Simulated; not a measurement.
A relaxation computed with an electronic-structure code, from input to last step.

```yaml
crystal:
  lattice:
    - [3.5073997615, 0.0, 0.0]
    - [-1.7536998808, 3.0374972947, 0.0]
    - [0.0, 0.0, 12.1177545565]
  atoms:
    - { symbol: Hf, position: [0.6666666667, 0.3333333333, 0.8995161784] }
    - { symbol: Hf, position: [0.3333333333, 0.6666666667, 0.3995161784] }
    - { symbol: Hf, position: [0.6666666667, 0.3333333333, 0.6004838216] }
    - { symbol: Hf, position: [0.3333333333, 0.6666666667, 0.1004838216] }
    - { symbol: S, position: [0.0, 0.0, 0.75] }
    - { symbol: S, position: [0.0, 0.0, 0.25] }
basis:
  ecutwfc: 420
kpoints:
  mp_grid: { grid: [12, 12, 4] }
hamiltonian:
  xc: pbe
scf:
  occupations: { method: gaussian, width: 0.1 }
output:
  forces: true
  stress: true
  eigenvalues: true
relax:
  adjacent_minimum: "off"
  f_tol: 0.01
  max_steps: 30
  cell: { stress_tol: 0.1, fix: [volume] }
```

```bash
dft run input.yaml --threads 1 --pin off --max-ram 2560MiB --backend cpu --events-out ev --progress --plain --runs-dir out
```

Level of theory: DFT PBE, scalar-relativistic, plane waves, PAW.

The volume is held at 1.1 times that of the relaxed cell.

Of 4 frames 3 are shown, positions in Å and forces in eV/Å; the SCF threshold varies from step to step. Steps run on the plane waves of an earlier cell, with a Pulay correction in the pressure. The basis is chosen afresh for the last frame, the zero of the energies, and at times for earlier ones too; energy and pressure step there, also at an unchanged geometry. The mark taken_back stands on steps that the optimiser undid.

```xyz
6
Lattice="3.5074 0.0000 0.0000 -1.7537 3.0375 0.0000 0.0000 0.0000 12.1178" Properties=species:S:1:pos:R:3:forces:R:3 pbc="T T T" step=1 free_energy_over_end_meV_per_atom=0.23 pressure_GPa=-10.28
Hf    1.7537    1.0125   10.9001    0.0000    0.0000    0.0388
Hf    0.0000    2.0250    4.8412    0.0000    0.0000    0.0388
Hf    1.7537    1.0125    7.2765    0.0000    0.0000   -0.0388
Hf    0.0000    2.0250    1.2176    0.0000    0.0000   -0.0388
S     0.0000    0.0000    9.0883    0.0000    0.0000    0.0000
S     0.0000    0.0000    3.0294    0.0000    0.0000    0.0000
6
Lattice="3.5312 0.0000 0.0000 -1.7656 3.0581 0.0000 0.0000 0.0000 11.9549" Properties=species:S:1:pos:R:3:forces:R:3 pbc="T T T" step=2 free_energy_over_end_meV_per_atom=2.22 pressure_GPa=-9.87 taken_back
Hf    1.7656    1.0194   10.7698    0.0000    0.0000   -0.1805
Hf    0.0000    2.0387    4.7924    0.0000    0.0000   -0.1805
Hf    1.7656    1.0194    7.1625    0.0000    0.0000    0.1805
Hf    0.0000    2.0387    1.1851    0.0000    0.0000    0.1805
S     0.0000    0.0000    8.9662    0.0000    0.0000    0.0000
S     0.0000    0.0000    2.9887    0.0000    0.0000    0.0000
6
Lattice="3.5133 0.0000 0.0000 -1.7566 3.0426 0.0000 0.0000 0.0000 12.0771" Properties=species:S:1:pos:R:3:forces:R:3 pbc="T T T" step=4 free_energy_over_end_meV_per_atom=0.00 pressure_GPa=-10.20
Hf    1.7566    1.0142   10.8668    0.0000    0.0000   -0.0028
Hf    0.0000    2.0284    4.8282    0.0000    0.0000   -0.0028
Hf    1.7566    1.0142    7.2489    0.0000    0.0000    0.0028
Hf    0.0000    2.0284    1.2103    0.0000    0.0000    0.0028
S     0.0000    0.0000    9.0578    0.0000    0.0000    0.0000
S     0.0000    0.0000    3.0193    0.0000    0.0000    0.0000
```

Time: 99 s on 1 thread of Intel(R) Xeon(R) Platinum 8259CL CPU @ 2.50GHz (Skylake/Cascade Lake) (shared host), peak memory 0.71 GiB.

Spin–orbit coupling is left out, which can shift energies with elements as heavy as these.